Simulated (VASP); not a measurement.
Crystal: Sb2Au.

```
Au Sb
1.0
     0.00000    3.32800    3.32800
     3.32800    0.00000    3.32800
     3.32800    3.32800    0.00000
Au Sb
1 2
Direct
  0.00000 0.00000 0.00000
  0.75000 0.75000 0.75000
  0.25000 0.25000 0.25000
```

* Program: VASP 6.6.1
* Task: single point
* Functional: r2SCAN
* Potentials or basis: VASP PAW PBE potentials, release 64 (Au, Sb)
* Cutoff: 900 eV
* k mesh: 7 × 7 × 7
* Occupations: gaussian, width 0.02 eV
* Spin: no spin polarisation

On this cell: pressure 7.7 GPa; largest force zero by symmetry; band gap on the k mesh none (metal or under the smearing width).

The same run follows on a disturbed copy (grid = ENCUT=900 k=7x7x7 ISMEAR=0 SIGMA=0.02 PREC=Accurate EDIFF=1e-08 LREAL=False ADDGRID=False LASPH=True; atoms moved at random, drawn with an rms of 0.1 Å):

```
Au Sb
1.0
     0.00000    3.32800    3.32800
     3.32800    0.00000    3.32800
     3.32800    3.32800    0.00000
Au Sb
1 2
Cartesian
  0.0560 -0.0389 0.0998
  5.0463 4.9665 4.9633
  1.6063 1.6348 1.7222
```

Problem. What does the disturbed cell give?

Solution. The energy (extrapolated to zero smearing) moves by +16.6 meV/atom; pressure 8.2 GPa; largest force 0.480 eV/Å; band gap on the k mesh none (metal or under the smearing width).

Forces in eV/Å, atoms in the order of the input:
```
Au  -0.238 -0.001 -0.316
Sb  -0.207 -0.094  0.423
Sb   0.445  0.095 -0.107
```

Stress tensor (GPa, compression positive):
```
 8.23 -0.47  0.20
-0.47  8.13  0.42
 0.20  0.42  8.11
```

Caveats: the PAW data sets were made with another functional, which shifts forces and pressure a little.

Run times: of two timed runs behind this (r2SCAN single point; inputs of 3 atoms), the shorter needed 2.3 min of wall time and the longer 15 min, on one MPI rank of Intel Xeon 6975P-C (Granite Rapids). Launch command: `mpirun -np 1 vasp_std > vasp.out`. The hosts were shared with other jobs, which can slow a run.
